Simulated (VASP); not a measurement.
EuZn2P2:

```
Eu Zn P
1.0
     4.06419    0.00000    0.00000
    -2.03209    3.51969    0.00000
     0.00000    0.00000    6.91073
Eu Zn P
1 2 2
Direct
  0.00000 0.00000 0.00000
  0.33333 0.66667 0.63406
  0.66667 0.33333 0.36594
  0.33333 0.66667 0.27023
  0.66667 0.33333 0.72977
```

The cell is a database's computed one.

| Property | Result |
| --- | --- |
| Program | VASP 6.6.1 |
| Task | relaxation of cell and atoms |
| Functional | PBE |
| Dispersion | D4 |
| Potentials or basis | VASP PAW PBE potentials, release 64 (Eu, Zn, P) |
| Cutoff | 600 eV |
| k mesh | 8 × 8 × 4 |
| Occupations | fermi-dirac, width 0.05 eV |
| Spin | collinear spin, ferromagnetic start |
| Starting moments | [7.0, 0.0, 0.0, 0.0, 0.0] μB |

At the start: pressure -2.3 GPa; volume 19.77 Å³/atom.

Problem. Where does the relaxation end?

Solution. Over 6 steps the energy falls by 7.4 meV/atom and the volume is 19.04 Å³/atom (-3.7 %); space group P-3m1 (No. 164, to 0.05 Å); moment 6.99 μB per cell.

Step by step:
```csv
step,energy change (eV),largest force (eV/Å),pressure (GPa),volume (Å³)
1,0.0000,0.1989,-2.26,98.86
2,-0.0280,0.2493,0.56,94.92
3,-0.0283,0.2441,0.26,95.31
4,-0.0341,0.1312,0.17,95.26
5,-0.0368,0.0019,0.08,95.19
6,-0.0368,0.0149,0.05,95.18
```

Final structure:
```yaml
crystal:
  lattice:
    - [4.03170, 0.00000, 0.00000]
    - [-2.01585, 3.49156, 0.00000]
    - [0.00000, 0.00000, 6.76155]
  atoms:
    - { symbol: Eu, position: [0.00000, 0.00000, 0.00000] }
    - { symbol: Zn, position: [0.33333, 0.66667, 0.63482] }
    - { symbol: Zn, position: [0.66667, 0.33333, 0.36518] }
    - { symbol: P, position: [0.33333, 0.66667, 0.26467] }
    - { symbol: P, position: [0.66667, 0.33333, 0.73533] }
```

Caveat: a cell with one magnetic atom can't hold antiferromagnetic order, which such compounds often take; without U or exact exchange the f levels are misplaced, which can close gaps and shift moments and volumes; pairwise dispersion overbinds metals, which lowers pressure and volume.

Cost: the PBE+D4 cell relaxation behind this (5 atoms in its input) took 24 min of wall time on one MPI rank of Intel Xeon Platinum 8375C (Ice Lake). The command was `mpirun -np 1 vasp_std > vasp.out`. The host was shared with other jobs.
